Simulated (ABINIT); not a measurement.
Crystal: CdCl2.

```
Cd Cl
1.0
     1.92500    1.11140    5.82000
    -1.92500    1.11140    5.82000
     0.00000   -2.22280    5.82000
Cd Cl
1 2
Cartesian
  0.0000 0.0000 0.0000
  0.0000 0.0000 13.0950
  0.0000 0.0000 4.3650
```

Base run:

```yaml
Program: ABINIT 10.8.3 (patched build)
Functional: PBE
Potentials_or_basis: PseudoDojo NC SR PBE v0.5 stringent
Cutoff: 1469 eV
k_mesh: 6 × 6 × 6
Occupations: fermi-dirac, width 0.05 eV
Spin: no spin polarisation
```

Its results: band gap on the k mesh 3.42 eV, indirect (least direct gap 3.62 eV); pressure 1.1 GPa; largest force 0.088 eV/Å.

Question: The run is repeated on the same cell with these changes: potentials or basis from PseudoDojo NC SR PBE v0.5 stringent to SG15 NC PBE v1.2; cutoff from 1469 eV to 707 eV. What comes out?

Answer: Band gap on the k mesh 3.42 eV, indirect (least direct gap 3.62 eV); pressure 1.6 GPa; largest force 0.074 eV/Å.

Caveats: the cell's inner coordinates are idealised or old, which leaves forces on the atoms.

A k mesh can miss the band edges.

Run times: of two timed runs behind this (PBE single point; inputs of 3 atoms), the shorter needed 2.6 min of wall time and the longer 8.2 min, on one thread of Arm Neoverse V1. Launch command: `abinit run.abi > log 2>&1`. The hosts were shared, so the times are rough.
